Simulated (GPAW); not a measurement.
Set up this calculation in GPAW 26.7.0, as an ASE script.

```yaml
Task: single point
Functional: PBE
Potentials_or_basis: GPAW PAW data sets (gpaw-data 1.2.1)
Cutoff: 600 eV
Basis: pw
k_mesh: 9 × 9 × 9
Occupations: fermi-dirac, width 0.05 eV
Spin: no spin polarisation
Maxiter: 150
```

The system is AlPt.

```
CELL_PARAMETERS angstrom
3.09155 0.00000 0.00000
0.00000 3.09155 0.00000
0.00000 0.00000 3.09155
ATOMIC_POSITIONS crystal
Pt 0.50000 0.50000 0.50000
Al 0.00000 0.00000 0.00000
```

Measurements of this composition are mostly on another form, of space group No. 198.

One way to write it, as run:

run.py

```python
from ase import Atoms
from ase.dft.bandgap import bandgap
from ase.io import write
from ase.units import Bohr, GPa
from gpaw import GPAW, PW
from gpaw.elf import elf_from_dft_calculation

atoms = Atoms(['Pt', 'Al'],
              cell=[[3.091546, 0.0, 0.0],
                    [0.0, 3.091546, 0.0],
                    [0.0, 0.0, 3.091546]],
              scaled_positions=[[0.5, 0.5, 0.5],
                                [0.0, 0.0, 0.0]],
              pbc=True)

calc = GPAW(mode=PW(600),
            xc='PBE',
            kpts={'size': (9, 9, 9), 'gamma': True},
            occupations={'name': 'fermi-dirac', 'width': 0.05},
            nbands=20,
            convergence={'density': 1e-05, 'energy': 1e-05},
            maxiter=150,
            txt='gpaw.txt')
atoms.calc = calc
energy = atoms.get_potential_energy()
forces = atoms.get_forces()
stress = atoms.get_stress()
calc.write('gs.gpw')
write('result.traj', atoms)
print(f'Energy: {energy:.6f} eV')
print('Forces (eV/A):')
print(forces.round(4))
print('Stress (GPa):', (stress / GPa).round(3))
print('Fermi level:', round(calc.get_fermi_level(), 4), 'eV')
print(f'Gap: {bandgap(calc)[0]:.4f} eV, direct: {bandgap(calc, direct=True)[0]:.4f} eV')

# fields on the real-space grid
write('density.cube', atoms, data=calc.get_pseudo_density() * Bohr**3)
write('potential.cube', atoms, data=calc.get_electrostatic_potential())
write('elf.cube', atoms, data=elf_from_dft_calculation(calc).data)
```

Potentials or basis: GPAW PAW data sets (gpaw-data 1.2.1), pw.

Run with:

```console
$ OMP_NUM_THREADS=1 python run.py
```

Results of the run:

```
Pressure               : 0.2 GPa
Band gap on the k mesh : none (metal or under the smearing width)
```

It took 13 s on 1 thread of Intel(R) Xeon(R) Platinum 8375C CPU @ 2.90GHz (Ice Lake), on a shared host, peak memory 0.14 GiB.
